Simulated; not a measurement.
# CrSe2: a series of runs

Aim: follow a series of runs on CrSe2 and read the state that each reaches.

Program: an electronic-structure code. Level of theory: DFT PBE+U+D3(BJ), scalar-relativistic, plane waves, PAW. These are calculated values, not measurements.

## Step 1: The structure to begin with

The structure is trigonal, space group P-3m1 (No. 164). Conventional cell: a = 3.570 Å, b = 3.570 Å, c = 5.478 Å, α = 90.00°, β = 90.00°, γ = 120.00°. Cr (site symmetry -3m) is surrounded by 6 Se at 2.52 Å. Se (site symmetry 3m) has 3 Cr at 2.52 Å as nearest neighbours.

As a file:

```
CELL_PARAMETERS angstrom
3.57045 0.00000 0.00000
-1.78523 3.09210 0.00000
0.00000 0.00000 10.95598
ATOMIC_POSITIONS crystal
Cr 0.00000 0.00000 0.00000
Se 0.66667 0.33333 0.36802
Se 0.33333 0.66667 0.13198
Cr 0.00000 0.00000 0.50000
Se 0.66667 0.33333 0.86802
Se 0.33333 0.66667 0.63198
```

## Step 2: Coarse mesh, to find the state of the open shells

Input file input.yaml:

```yaml
crystal:
  lattice:
    - [3.570450674, 0.0, 0.0]
    - [-1.785225337, 3.0921009867, 0.0]
    - [0.0, 0.0, 10.9559789764]
  atoms:
    - { symbol: Cr, position: [0.0, 0.0, 0.0], spin: 2.0 }
    - { symbol: Se, position: [0.6666666667, 0.3333333333, 0.3680157715] }
    - { symbol: Se, position: [0.3333333333, 0.6666666667, 0.1319842285] }
    - { symbol: Cr, position: [0.0, 0.0, 0.5], spin: 2.0 }
    - { symbol: Se, position: [0.6666666667, 0.3333333333, 0.8680157715] }
    - { symbol: Se, position: [0.3333333333, 0.6666666667, 0.6319842285] }
basis:
  ecutwfc: 420
  ecutrho_ratio: 4
kpoints:
  mp_grid: { grid: [5, 5, 2] }
hamiltonian:
  xc: pbe
  hubbard: { sites: [{ species: Cr, l: d, u_eff: 3.7 }] }
  dispersion: d3bj
scf:
  occupations: { method: gaussian, width: 0.05 }
output:
  forces: true
  stress: true
  eigenvalues: true
  populations: true
  hubbard: { sites: [{ species: Cr, l: d }] }
magnetization:
  spin_polarized: true
```

Launch:

```sh
> dft run input.yaml --threads 2 --pin off --max-ram 5120MiB --backend cpu --events-out ev --progress --plain --runs-dir out
```

Log (excerpt; [...] marks lines left out):

```text
Warning: RAYON_NUM_THREADS=2 ignored (pool sized by the plan → 2); use --threads N
Cr: projections on atomic orbitals take those of the free atom [Ne] 3s2 3p6 3d5 4s1, of charge +0.00 (hamiltonian.pseudopotentials.projection_atoms); the dataset's partial waves leave at most 7.0e-7 of an orbital's norm unspanned inside its sphere
Se: projections on atomic orbitals take those of the free atom [Ar] 3d10 4s2 4p4, of charge +0.00 (hamiltonian.pseudopotentials.projection_atoms); the dataset's partial waves leave at most 2.3e-6 of an orbital's norm unspanned inside its sphere
[...]
Pseudopotentials: kind: paw
Pseudopotential: Cr, paw, valence charge 14, recommended cutoff 420 eV (normal), Cr.paw
Pseudopotential: Se, paw, valence charge 16, recommended cutoff 420 eV (normal), Se.paw
Functional definition: PBE
[...]
Crystal: 6 atoms, lattice volume = 120.956 Å³
Basis set: ecut = 420 eV, 2311 PW (Γ), exchange–correlation on 48×48×150 points (8 copies of the dense FFT grid, shifted against one another)
Bands: 58, of which v1, the nominal top of the filled ones, is band 46 counted from 1 (45 counted from 0)
Symmetry: 24 space group operations
Space group: P-3m1 (ITA 164), of the structure as read, at distance tolerance 4.9e-5 Å
Magnetic group: BNS 164.85 (UNI 1315), of the structure as read, at distance tolerance 4.9e-5 Å
k-points: 10 of 50
[...]
Starting moments: Σ|m| = 4 μB on 2 of 6 sites
[...]
SCF iter   1: F=—  HF=-28630.727637 eV  |F-HF|=—  |Δ(HF+E_count)|=         —  Δρ=4.35e-2 (↑3.47e-2 ↓4.35e-2)  dr2=3.80e0  dr2_m=1.23e0  M=4.840 μB ∫|m|=6.803 μB  β_m=1.00  ethr=3.10e-3  ⟨swp⟩=5.5  Hψ=3724  notcnv=0  defer=3
[...]
WARN: dispersion: an atom stands within reach of a switch of its C6 between two reference coordination numbers of its element: through that C6 alone, e_disp changes by 0.025 eV or more while the distances to its neighbours run over a stretch of 0.05 Å that contains this geometry (sites [...]
WARN: an SCF from antiferromagnetic starting moments (-3.23, 0.00, 0.00, 3.23, 0.00, 0.00 Bohr magnetons, atom by atom) was not made, by what the run has read of turns of its moments that order reads lower: the deck asks for what bars it, or types moments that do [...]
Free energy (F): -28632.324785 eV
[...]
E sigma→0 (E₀):  -28632.322141 eV
Entropy (-TS):   -0.005288 eV (-0.881 meV/atom)
Fermi energy:    9.890482 eV
[...]
--- Forces (eV/Å), atoms counted from 1 ---
  atom   1  Cr     0.00000000     0.00000000     0.00000000
  atom   2  Se     0.00000000     0.00000000     0.06998471
  atom   3  Se    -0.00000000    -0.00000000    -0.06998471
  atom   4  Cr     0.00000000     0.00000000     0.00000000
  atom   5  Se     0.00000000     0.00000000     0.06998471
  atom   6  Se    -0.00000000    -0.00000000    -0.06998471
[...]
--- Stress (GPa, compression-positive) ---
       -0.305050      -0.000000       0.000000
       -0.000000      -0.305050       0.000000
        0.000000       0.000000       0.797835
  P = ⅓ Tr σ = 0.0626 GPa (0.626 kbar)
--- Band table (eV; the first three rows and the last of 20) ---
[...]
Occupation matrices written to <dir>
--- Löwdin populations: 6 sites ---
  site symbol       q [e]    m [muB]
     0     Cr     13.3500     3.4761
     1     Se     16.2477    -0.4723
     2     Se     16.2477    -0.4723
     3     Cr     13.3500     3.4761
     4     Se     16.2477    -0.4723
     5     Se     16.2477    -0.4723
  spilling = 0.003358 (of n_electrons = 92.000000)
--- Occupation matrices: 2 shells (run DFT+U table (all-electron-ortho-atomic); ε = 1.30e-2) ---
  Cr0 d_3D: site group D3d (-3m)
  Cr0 d_3D up     Tr n = 4.1243  λ = 0.607 0.607 0.969 0.969 0.973  [2× xz 0.34 (Eg 1.00) Eg(1.00) | 3× z2 0.33 (T2g 1.00) Eg(0.67)]
  Cr0 d_3D dn     Tr n = 0.7062  λ = 0.060 0.061 0.061 0.262 0.262  [3× z2 0.33 (T2g 1.00) Eg(0.67) | 2× xz 0.33 (Eg 1.00) Eg(1.00)]
  Cr3 d_3D: site group D3d (-3m)
  Cr3 d_3D up     Tr n = 4.1243  λ = 0.607 0.607 0.969 0.969 0.973  [2× xz 0.34 (Eg 1.00) Eg(1.00) | 3× z2 0.33 (T2g 1.00) Eg(0.67)]
  Cr3 d_3D dn     Tr n = 0.7062  λ = 0.060 0.061 0.061 0.262 0.262  [3× z2 0.33 (T2g 1.00) Eg(0.67) | 2× xz 0.33 (Eg 1.00) Eg(1.00)]
  Tr n, λ and their labels are of the run-group-symmetrised matrices; stabiliser: 24 of 48 elements of G0×{1,Θ} (closed), max defect 2.3e-15 at τ = 2.8e-3
```

Caution: the run may have ended on a state that is not the lowest.

Run time: 8.4 s. Hardware: 2 threads of Arm Neoverse V1, shared host; peak memory 0.54 GiB.

## Step 3: Coarse mesh, to find the state of the open shells

input.yaml, as its differences from that of step 2:

```diff
@@ -9,3 +9,3 @@
     - { symbol: Se, position: [0.3333333333, 0.6666666667, 0.1319842285] }
-    - { symbol: Cr, position: [0.0, 0.0, 0.5], spin: 2.0 }
+    - { symbol: Cr, position: [0.0, 0.0, 0.5], spin: -2.0 }
     - { symbol: Se, position: [0.6666666667, 0.3333333333, 0.8680157715] }
```

Launch:

```sh
> dft run input.yaml --threads 2 --pin off --max-ram 5120MiB --backend cpu --events-out ev --progress --plain --runs-dir out
```

Log (excerpt; [...] marks lines left out):

```text
Warning: RAYON_NUM_THREADS=2 ignored (pool sized by the plan → 2); use --threads N
Cr: projections on atomic orbitals take those of the free atom [Ne] 3s2 3p6 3d5 4s1, of charge +0.00 (hamiltonian.pseudopotentials.projection_atoms); the dataset's partial waves leave at most 7.0e-7 of an orbital's norm unspanned inside its sphere
Se: projections on atomic orbitals take those of the free atom [Ar] 3d10 4s2 4p4, of charge +0.00 (hamiltonian.pseudopotentials.projection_atoms); the dataset's partial waves leave at most 2.3e-6 of an orbital's norm unspanned inside its sphere
[...]
[... 4 set-up lines as earlier in the session ...]
[...]
Crystal: 6 atoms, lattice volume = 120.956 Å³
Basis set: ecut = 420 eV, 2311 PW (Γ), exchange–correlation on 48×48×150 points (8 copies of the dense FFT grid, shifted against one another)
Bands: 58, of which v1, the nominal top of the filled ones, is band 46 counted from 1 (45 counted from 0)
Symmetry: 12 space group operations
[...]
WARN: dispersion: an atom stands within reach of a switch of its C6 between two reference coordination numbers of its element: through that C6 alone, e_disp changes by 0.025 eV or more while the distances to its neighbours run over a stretch of 0.05 Å that contains this geometry (sites [...]
WARN: an SCF from ferromagnetic starting moments (-3.31, 0.00, 0.00, -3.31, 0.00, 0.00 Bohr magnetons, atom by atom) was not made, by what the run has read of turns of its moments that order reads lower: the deck asks for what bars it, or types moments that do [...]
  P = ⅓ Tr σ = 0.5853 GPa (5.853 kbar)
--- Band table (eV; the first three rows and the last of 20) ---
[...]
Occupation matrices written to <dir>
--- Löwdin populations: 6 sites ---
  site symbol       q [e]    m [muB]
     0     Cr     13.3457     3.5746
     1     Se     16.2492     0.4792
     2     Se     16.2491    -0.4792
     3     Cr     13.3457    -3.5746
     4     Se     16.2491    -0.4792
     5     Se     16.2492     0.4792
  spilling = 0.003391 (of n_electrons = 92.000000)
--- Occupation matrices: 2 shells (run DFT+U table (all-electron-ortho-atomic); ε = 6.28e-3) ---
  Cr0 d_3D: site group D3d (-3m)
  Cr0 d_3D up     Tr n = 4.1680  λ = 0.631 0.631 0.965 0.965 0.976  [2× xz 0.35 (Eg 1.00) Eg(1.00) | 2× x2-y2 0.35 (T2g 1.00) Eg(1.00) | z2 1.00 (T2g 1.00) A1g(1.00)]
  Cr0 d_3D dn     Tr n = 0.6575  λ = 0.055 0.060 0.060 0.242 0.242  [3× z2 0.33 (T2g 1.00) Eg(0.67) | 2× xz 0.34 (Eg 1.00) Eg(1.00)]
  Cr3 d_3D: site group D3d (-3m)
  Cr3 d_3D up     Tr n = 0.6574  λ = 0.055 0.060 0.060 0.242 0.242  [3× z2 0.33 (T2g 1.00) Eg(0.67) | 2× xz 0.34 (Eg 1.00) Eg(1.00)]
  Cr3 d_3D dn     Tr n = 4.1680  λ = 0.631 0.631 0.965 0.965 0.976  [2× xz 0.35 (Eg 1.00) Eg(1.00) | 2× x2-y2 0.35 (T2g 1.00) Eg(1.00) | z2 1.00 (T2g 1.00) A1g(1.00)]
  Tr n, λ and their labels are of the run-group-symmetrised matrices; stabiliser: 24 of 48 elements of G0×{1,Θ} (closed), max defect 9.7e-6 at τ = 1.3e-3
```

Caution: the run may have ended on a state that is not the lowest.

Run time: 8.6 s. Hardware: 2 threads of Arm Neoverse V1, shared host; peak memory 0.55 GiB.

## Step 4: Coarse mesh, to find the state of the open shells

Input file input.yaml:

```yaml
crystal:
  lattice:
    - [-3.570450674, 0.0, 0.0]
    - [0.0, 0.0, -5.4779894882]
    - [0.0, -6.1842019733, 0.0]
  atoms:
    - { symbol: Cr, position: [0.0, 0.0, 0.0], spin: 2.0 }
    - { symbol: Se, position: [-0.5, -0.736031543, -0.1666666667] }
    - { symbol: Se, position: [0.0, -0.263968457, -0.3333333333] }
    - { symbol: Cr, position: [0.5, 0.0, 0.5], spin: -2.0 }
    - { symbol: Se, position: [0.0, -0.736031543, 0.3333333333] }
    - { symbol: Se, position: [0.5, -0.263968457, 0.1666666667] }
basis:
  ecutwfc: 420
  ecutrho_ratio: 4
kpoints:
  mp_grid: { grid: [4, 3, 3] }
hamiltonian:
  xc: pbe
  hubbard: { sites: [{ species: Cr, l: d, u_eff: 3.7 }] }
  dispersion: d3bj
scf:
  occupations: { method: gaussian, width: 0.05 }
output:
  forces: true
  stress: true
  eigenvalues: true
  populations: true
  hubbard: { sites: [{ species: Cr, l: d }] }
magnetization:
  spin_polarized: true
```

Launch:

```sh
> dft run input.yaml --threads 2 --pin off --max-ram 5120MiB --backend cpu --events-out ev --progress --plain --runs-dir out
```

Log (excerpt; [...] marks lines left out):

```text
Warning: RAYON_NUM_THREADS=2 ignored (pool sized by the plan → 2); use --threads N
Cr: projections on atomic orbitals take those of the free atom [Ne] 3s2 3p6 3d5 4s1, of charge +0.00 (hamiltonian.pseudopotentials.projection_atoms); the dataset's partial waves leave at most 7.0e-7 of an orbital's norm unspanned inside its sphere
Se: projections on atomic orbitals take those of the free atom [Ar] 3d10 4s2 4p4, of charge +0.00 (hamiltonian.pseudopotentials.projection_atoms); the dataset's partial waves leave at most 2.3e-6 of an orbital's norm unspanned inside its sphere
[...]
[... 4 set-up lines as earlier in the session ...]
[...]
Crystal: 6 atoms, lattice volume = 120.956 Å³
Basis set: ecut = 420 eV, 2321 PW (Γ), exchange–correlation on 48×80×90 points (8 copies of the dense FFT grid, shifted against one another)
Bands: 58, of which v1, the nominal top of the filled ones, is band 46 counted from 1 (45 counted from 0)
Symmetry: 4 space group operations
[...]
WARN: dispersion: an atom stands within reach of a switch of its C6 between two reference coordination numbers of its element: through that C6 alone, e_disp changes by 0.025 eV or more while the distances to its neighbours run over a stretch of 0.05 Å that contains this geometry (sites [...]
WARN: an SCF from ferromagnetic starting moments (-3.20, 0.00, 0.00, -3.20, 0.00, 0.00 Bohr magnetons, atom by atom) was not made, by what the run has read of turns of its moments that order reads lower: the deck asks for what bars it, or types moments that do [...]
     5     Se     16.2510    -0.0897
  spilling = 0.003403 (of n_electrons = 92.000000)
--- Occupation matrices: 2 shells (run DFT+U table (all-electron-ortho-atomic); ε = 1.33e-3) ---
  Cr0 d_3D: site group D3d (-3m); on the run's cell C2h (2/m)
  Cr0 d_3D up     Tr n = 4.1028  λ = 0.592 0.593 0.970 0.973 0.976  [2× yz 0.33 (Eg 1.00) Eg(1.00)/Ag(0.50) | z2 0.63 (T2g 1.00) A1g(0.63)/Ag(1.00) | x2-y2 0.43 (T2g 1.00) Eg(0.63)/Ag(1.00) | xy 0.67 (T2g 1.00) Eg(1.00)/Bg(1.00)]
  Cr0 d_3D dn     Tr n = 0.7198  λ = 0.054 0.058 0.061 0.273 0.274  [z2 0.98 (T2g 1.00) A1g(0.98)/Ag(1.00) | xy 0.71 (T2g 1.00) Eg(1.00)/Bg(1.00) | x2-y2 0.66 (T2g 1.00) Eg(0.98)/Ag(1.00) | xz 0.71 (Eg 1.00) Eg(1.00)/Bg(1.00) | yz 0.67 (Eg 1.00) Eg(1.00)/Ag(1.00)]
  Cr3 d_3D: site group D3d (-3m); on the run's cell C2h (2/m)
  Cr3 d_3D up     Tr n = 0.7198  λ = 0.054 0.058 0.061 0.273 0.274  [z2 0.98 (T2g 1.00) A1g(0.98)/Ag(1.00) | xy 0.71 (T2g 1.00) Eg(1.00)/Bg(1.00) | x2-y2 0.66 (T2g 1.00) Eg(0.98)/Ag(1.00) | xz 0.71 (Eg 1.00) Eg(1.00)/Bg(1.00) | yz 0.67 (Eg 1.00) Eg(1.00)/Ag(1.00)]
  Cr3 d_3D dn     Tr n = 4.1028  λ = 0.592 0.593 0.970 0.973 0.976  [2× yz 0.33 (Eg 1.00) Eg(1.00)/Ag(0.50) | z2 0.63 (T2g 1.00) A1g(0.63)/Ag(1.00) | x2-y2 0.43 (T2g 1.00) Eg(0.63)/Ag(1.00) | xy 0.67 (T2g 1.00) Eg(1.00)/Bg(1.00)]
  Tr n, λ and their labels are of the run-group-symmetrised matrices; stabiliser: 8 of 16 elements of G0×{1,Θ} (closed), max defect 1.6e-6 at τ = 2.8e-4
```

Caution: the run may have ended on a state that is not the lowest.

Wall time 15 s (2 threads of Arm Neoverse V1, shared host); peak memory 0.61 GiB.

## Step 5: Coarse mesh, to find the state of the open shells

Input file input.yaml:

```yaml
crystal:
  lattice:
    - [-1.785225337, 3.0921009867, 5.4779894882]
    - [1.785225337, -3.0921009867, 5.4779894882]
    - [1.785225337, 3.0921009867, -5.4779894882]
  atoms:
    - { symbol: Cr, position: [0.0, 0.0, 0.0], spin: 2.0 }
    - { symbol: Se, position: [0.5346824382, 0.8680157715, 0.6666666667] }
    - { symbol: Se, position: [0.4653175618, 0.1319842285, 0.3333333333] }
    - { symbol: Cr, position: [0.5, 0.5, 0.0], spin: -2.0 }
    - { symbol: Se, position: [1.0346824382, 1.3680157715, 0.6666666667] }
    - { symbol: Se, position: [0.9653175618, 0.6319842285, 0.3333333333] }
basis:
  ecutwfc: 420
  ecutrho_ratio: 4
kpoints:
  mp_grid: { grid: [5, 5, 5] }
hamiltonian:
  xc: pbe
  hubbard: { sites: [{ species: Cr, l: d, u_eff: 3.7 }] }
  dispersion: d3bj
scf:
  occupations: { method: gaussian, width: 0.05 }
output:
  forces: true
  stress: true
  eigenvalues: true
  populations: true
  hubbard: { sites: [{ species: Cr, l: d }] }
magnetization:
  spin_polarized: true
```

Launch:

```sh
> dft run input.yaml --threads 2 --pin off --max-ram 5120MiB --backend cpu --events-out ev --progress --plain --runs-dir out
```

Log (excerpt; [...] marks lines left out):

```text
Warning: RAYON_NUM_THREADS=2 ignored (pool sized by the plan → 2); use --threads N
Cr: projections on atomic orbitals take those of the free atom [Ne] 3s2 3p6 3d5 4s1, of charge +0.00 (hamiltonian.pseudopotentials.projection_atoms); the dataset's partial waves leave at most 7.0e-7 of an orbital's norm unspanned inside its sphere
Se: projections on atomic orbitals take those of the free atom [Ar] 3d10 4s2 4p4, of charge +0.00 (hamiltonian.pseudopotentials.projection_atoms); the dataset's partial waves leave at most 2.3e-6 of an orbital's norm unspanned inside its sphere
[...]
[... 4 set-up lines as earlier in the session ...]
[...]
Crystal: 6 atoms, lattice volume = 120.956 Å³
Basis set: ecut = 420 eV, 2337 PW (Γ), exchange–correlation on 90×90×90 points (8 copies of the dense FFT grid, shifted against one another)
Bands: 58, of which v1, the nominal top of the filled ones, is band 46 counted from 1 (45 counted from 0)
[... 1 set-up line as earlier in the session ...]
[...]
WARN: dispersion: an atom stands within reach of a switch of its C6 between two reference coordination numbers of its element: through that C6 alone, e_disp changes by 0.025 eV or more while the distances to its neighbours run over a stretch of 0.05 Å that contains this geometry (sites [...]
WARN: an SCF from ferromagnetic starting moments (-3.19, 0.00, 0.00, -3.19, 0.00, 0.00 Bohr magnetons, atom by atom) was not made, by what the run has read of turns of its moments that order reads lower: the deck asks for what bars it, or types moments that do [...]
     3     Cr     13.3399    -3.4079
     4     Se     16.2512    -0.0743
     5     Se     16.2512    -0.0743
  spilling = 0.003427 (of n_electrons = 92.000000)
--- Occupation matrices: 2 shells (run DFT+U table (all-electron-ortho-atomic); ε = 3.63e-3) ---
  Cr0 d_3D: site group D3d (-3m); on the run's cell C2h (2/m)
  Cr0 d_3D up     Tr n = 4.0983  λ = 0.572 0.609 0.965 0.976 0.977  [xz 0.67 (Eg 1.00) Eg(1.00)/Bg(1.00) | yz 0.69 (Eg 1.00) Eg(1.00)/Ag(1.00) | z2 0.40 (T2g 1.00) Eg(0.60)/Ag(1.00) | 2× xy 0.33 (T2g 1.00) Eg(0.70)/Ag(0.50)]
  Cr0 d_3D dn     Tr n = 0.7236  λ = 0.054 0.057 0.063 0.269 0.281  [2× z2 0.44 (T2g 1.00) Eg(0.56)/Ag(0.50) | x2-y2 0.59 (T2g 1.00) Eg(0.88)/Ag(1.00) | yz 0.68 (Eg 1.00) Eg(1.00)/Ag(1.00) | xz 0.70 (Eg 1.00) Eg(1.00)/Bg(1.00)]
  Cr3 d_3D: site group D3d (-3m); on the run's cell C2h (2/m)
  Cr3 d_3D up     Tr n = 0.7236  λ = 0.054 0.057 0.063 0.269 0.281  [2× z2 0.44 (T2g 1.00) Eg(0.56)/Ag(0.50) | x2-y2 0.59 (T2g 1.00) Eg(0.88)/Ag(1.00) | yz 0.68 (Eg 1.00) Eg(1.00)/Ag(1.00) | xz 0.70 (Eg 1.00) Eg(1.00)/Bg(1.00)]
  Cr3 d_3D dn     Tr n = 4.0983  λ = 0.572 0.609 0.965 0.976 0.977  [xz 0.67 (Eg 1.00) Eg(1.00)/Bg(1.00) | yz 0.69 (Eg 1.00) Eg(1.00)/Ag(1.00) | z2 0.40 (T2g 1.00) Eg(0.60)/Ag(1.00) | 2× xy 0.33 (T2g 1.00) Eg(0.70)/Ag(0.50)]
  Tr n, λ and their labels are of the run-group-symmetrised matrices; stabiliser: 8 of 16 elements of G0×{1,Θ} (closed), max defect 1.1e-5 at τ = 7.7e-4
```

Caution: the run may have ended on a state that is not the lowest.

Wall time 30 s (2 threads of Arm Neoverse V1, shared host); peak memory 0.91 GiB.

## Step 6: Results

| step | level | volume (Å³/atom) | pressure (GPa) | gap on the mesh (eV) | largest spin moment (μB) | time |
| --- | --- | --- | --- | --- | --- | --- |
| 2 | PBE+U+D3(BJ), scalar-relativistic | 20.159 | 0.1 | metal | 3.06 | 8.4 s |
| 3 | PBE+U+D3(BJ), scalar-relativistic | 20.159 | 0.6 | metal | 3.14 | 8.6 s |
| 4 | PBE+U+D3(BJ), scalar-relativistic | 20.159 | 0.1 | metal | 3.03 | 15 s |
| 5 | PBE+U+D3(BJ), scalar-relativistic | 20.159 | 0.0 | metal | 3.02 | 30 s |

Each row holds for the state that its run reached, which need not be the ground state, so the rows aren't joined into a trend here.
